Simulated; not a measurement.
**TiO: a faulty run and its cure**

The input below was meant for crystalline TiO, with r2SCAN, plane waves and PAW.

```yaml
crystal:
  lattice:
    - [3.0309987015, 0.0, 0.0]
    - [-1.5154993507, 2.6249218743, 0.0]
    - [0.0, 0.0, 3.2377]
  atoms:
    - { symbol: Ti, position: [0.6666666667, 0.3333333333, 0.0] }
    - { symbol: O, position: [0.0, 0.0, 0.5] }
basis:
  ecutwfc: 500
kpoints:
  mp_grid: { grid: [12, 12, 12] }
hamiltonian:
  xc: r2scan
  hubbard: { sites: [{ species: Fe, l: d, u_eff: 4.0 }] }
scf:
  occupations: { method: gaussian, width: 0.01 }
output:
  forces: true
  stress: true
  eigenvalues: true
```

Command:

```bash
dft run input.yaml --threads 1 --pin off --max-ram 2560MiB --backend cpu --events-out ev --progress --plain --runs-dir out
```

Output, shortened:

```text
Error: inconsistent input (hamiltonian.hubbard.sites[].species, crystal.atoms): hamiltonian.hubbard: Fe is not a species of this cell
```

**Question.** What is wrong, and how is it cured?

**Answer.** The fault is a Hubbard U on a species that isn't in the cell. The entry names no atom of the cell. The cure is the entry removed.

The change to the input:

```diff
 hamiltonian:
-  hubbard: { sites: [{ species: Fe, l: d, u_eff: 4.0 }] }
```

The mended run converges, with a gap on the mesh of 0.17 eV, a pressure of -39.62 GPa.

Time of the mended run: 8.6 s on 1 thread of Intel(R) Xeon(R) Platinum 8488C (Sapphire Rapids) (shared host), peak memory 0.46 GiB.

This form isn't the usual stable structure of the compound.